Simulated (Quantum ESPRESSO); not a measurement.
K2Se under changes of volume

One of the cells (37.690 Å³/atom); the others are scaled copies at fixed shape and fractional positions:

```xyz
3
Lattice="0.0000 3.8380 3.8380 3.8380 0.0000 3.8380 3.8380 3.8380 0.0000" Properties=species:S:1:pos:R:3 pbc="T T T"
Se    0.0000    0.0000    0.0000
K     5.7570    5.7570    5.7570
K     1.9190    1.9190    1.9190
```

| Item | Value |
| --- | --- |
| Program | Quantum ESPRESSO 7.5 |
| Functional | LDA |
| Potentials or basis | PseudoDojo 0.4 FR PBE standard |
| Cutoff | 1170 eV |
| Density cutoff | 4680 eV |
| k mesh | 3 × 3 × 3 |
| Occupations | fermi-dirac, width 0.05 eV |
| Spin | spin-orbit coupling, no magnetisation |

```csv
volume (Å³/atom),energy over the lowest point (meV/atom),pressure (GPa),gap on the mesh (eV)
35.428,0.00,-0.6,1.97
36.182,3.74,-1.0,1.93
36.936,?,?,?
37.690,15.78,-1.6,1.84
38.444,23.77,-1.8,1.79
39.197,32.87,-2.1,1.75
39.951,42.95,-2.3,1.71
```

Task: What does the run at 36.936 Å³/atom give?

Result: Energy over the lowest point 9.04 meV/atom; pressure -1.3 GPa; gap on the mesh 1.88 eV.

Worked out: A Birch-Murnaghan fit of order 3 (a polynomial in V^(-2/3)) to the other rows has no minimum within the range. It gives 9.05 meV/atom at 36.936 Å³/atom, against the run's 9.04, and -dE/dV = -1.3 GPa, against -1.3. A straight line through the other rows of the gap, of slope -2.2 eV per unit of ln V, gives 1.88 eV, against the run's 1.88.

Energies are extrapolated to zero smearing.

Caveats: all runs use coarse meshes; the potentials were made for another functional, which shifts forces and pressure; an odd mesh through Γ misses points on the zone boundary, where band edges often lie.

Time and hardware: 7 timed runs behind this (LDA single point with spin-orbit coupling; inputs of 3 atoms) needed 76 to 89 s of wall time each (median 83 s), on one thread of Arm Neoverse V1. Launch command: `OMP_NUM_THREADS=1 pw.x -in pw.in > pw.out`. The hosts were shared with other jobs.
